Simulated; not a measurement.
A run of the program is set up as follows.

The input input.yaml:

```yaml
crystal:
  lattice:
    - [0.0, 2.4734634191, 2.4734634191]
    - [2.4734634191, 0.0, 2.4734634191]
    - [2.4734634191, 2.4734634191, 0.0]
  atoms:
    - { symbol: Mn, position: [0.0, 0.0, 0.0], spin: 4.0 }
    - { symbol: S, position: [0.75, 0.75, 0.75] }
kpoints:
  mp_grid: { grid: [9, 9, 9] }
scf:
  occupations: { method: fermi_dirac, width: 0.05 }
hamiltonian:
  xc: pbesol
  pseudopotentials: { kind: all_electron, lapw: { basis_error: 0.001 } }
  hubbard:
    sites: [{ species: Mn, l: d, u_eff: 2 }]
    double_counting: fll
    projectors: ortho-atomic
magnetization:
  spin_polarized: true
output:
  forces: true
  stress: true
  eigenvalues: true
  dos: { projected: false, de: 0.1, e_range: [-14, 10] }
  hubbard: {}
```

Potentials or basis: all-electron LAPW, scalar-relativistic.

Launch:

```sh
$ dft run input.yaml --threads 2 --pin off --max-ram 6144MiB --backend cpu --events-out ev --progress --plain --runs-dir out
```

(1) Estimate the site moments.

(2) What does it give for the pressure?

(3) What does it give for the absolute moment?

(4) What does it give for the net moment?

Results:

(1) Mn +3.58; S +0.04 μB.

(2) 34.6 GPa.

(3) 3.94 μB per cell.

(4) 3.93 μB per cell.

Caveat: the magnetic state may not be the lowest; the pressure on the cell as given is tens of GPa; a cell with one magnetic atom can't hold antiferromagnetic order, which such compounds often take.

The run behind this (2 atoms in its input) needed 79 s of wall time on 2 threads of Arm Neoverse V2, with a peak memory of 0.72 GiB. The host was shared, so the time is rough. The program was a development build.
